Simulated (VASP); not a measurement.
Here is a VASP 6.6.1 calculation.

Contents of INCAR:

```
SYSTEM = BaO
ALGO = Fast ; EDIFF = 1E-6
ENCUT = 520 ; GGA = PE
ISIF = 2 ; ISMEAR = 0
LASPH = .TRUE. ; LCHARG = .TRUE.
LELF = .TRUE. ; LREAL = .FALSE.
LVHAR = .TRUE. ; LWAVE = .FALSE.
NBANDS = 24 ; NELM = 100
PREC = Accurate ; SIGMA = 0.02
```

File KPOINTS:

```
k-points
0
G
  9 9 4
  0 0 0
```

POSCAR

```
BaO
1.0
    3.8186334614      0.0000000000      0.0000000000
   -1.9093167307      3.3070335853      0.0000000000
    0.0000000000      0.0000000000      6.6541991900
Ba O
2 2
Direct
    0.3333333300      0.6666666700      0.2500000000
    0.6030387995      0.2808058925      0.7485497879
    0.0000000000      0.0000000000      0.5000000000
    0.0000000000      0.0000000000      0.0000000000
```

Potentials or basis: VASP PAW PBE potentials, release 64 (Ba_sv, O).

Command:

```console
$ cat potpaw_PBE.64/Ba_sv/POTCAR potpaw_PBE.64/O/POTCAR > POTCAR
$ mpirun -np 1 vasp_std > vasp.out
```

**Question.** Estimate the largest force.

**Answer.** 0.692 eV/Å.

**Question.** Predict the band gap on the k mesh.

**Answer.** 2.32 eV, indirect (least direct gap 2.42 eV).

Stress tensor (GPa, compression positive):
```
 1.94 -0.07  0.05
-0.07  1.88  0.04
 0.05  0.04  2.12
```

Caveat: spin-orbit coupling is left out, which moves the levels of the heavy elements; an odd mesh through Γ misses points on the zone boundary, where band edges often lie.

Run time: the PBE single point behind this (4 atoms in its input) took 7.5 min on one MPI rank of Intel Xeon Platinum 8259CL (Skylake/Cascade Lake). The host was shared with other jobs, which can slow a run.
